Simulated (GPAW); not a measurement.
Runs of GPAW 26.7.0 on GaN. The structure is hexagonal, space group P6_3mc (No. 186). The conventional cell has a = 3.180 Å, b = 3.180 Å, c = 5.166 Å, α = 90.00°, β = 90.00°, γ = 120.00°. Ga (site symmetry 3m) is surrounded by 4 N at 1.94 to 1.95 Å. N (site symmetry 3m) is surrounded by 4 Ga at 1.94 to 1.95 Å. 

```tsv
task	level	potentials or basis	spin	cell	eigensolver	band path	band points	spin axis theta (degrees)	spin axis phi (degrees)	gap on the mesh (eV)	pressure (GPa)	largest force (eV/Å)
band structure	revTPSS	GPAW PAW data sets (gpaw-data 1.2.1), pw	SOC, no magnetisation	as given	davidson	GMKGALHA,LM,KH	100	90	45	1.87	(a)	0.18
band structure	MS2	GPAW PAW data sets (gpaw-data 1.2.1), pw	SOC, no magnetisation	as given	-	GMKGALHA,LM,KH	100	0	0	(b)	9.9	0.21
relaxation of cell and atoms	rSCAN+D3(BJ)	GPAW PAW data sets (gpaw-data 1.2.1), pw	off	relaxed	-	-	-	-	-	2.40	0.0	0.01
band structure	PBEsol	PAW data sets generated in the run's folder for this functional, pw	SOC, no magnetisation	as given	-	GMKGALHA,LM,KH	100	90	0	2.03	9.3	0.18
```

Alike in all rows: k mesh 7 × 7 × 4; cutoff (eV) 800; smearing fermi-dirac 0.05 eV.

Task: Estimate the missing entries.

Result: (a) 12.5; (b) 2.08.

Caveats: spin-orbit coupling was added after a scalar SCF, so levels and gaps hold it while energy, forces, pressure and moments don't (some runs); this program's spin-orbit splittings come out too wide for heavy elements (some runs); the PAW data sets were made with another functional, which shifts forces and pressure a little (some runs); the real-space grid changes only in steps as the cell moves (some runs).

A k mesh can miss the band edges, and rows without SOC leave out spin-orbit coupling on Ga.

Runs at the PBE level aren't shown here.

Wall time of the runs with 4 atoms in the input: PBEsol band structure, 55 s; MS2 band structure, 2 min; revTPSS band structure, 2.3 min; rSCAN+D3(BJ) cell relaxation, 4.6 min. They ran on one thread of Intel Xeon 6975P-C (Granite Rapids) or Intel Xeon Platinum 8488C (Sapphire Rapids). This isn't a like-for-like benchmark. The hosts were shared with other jobs, which can slow a run.
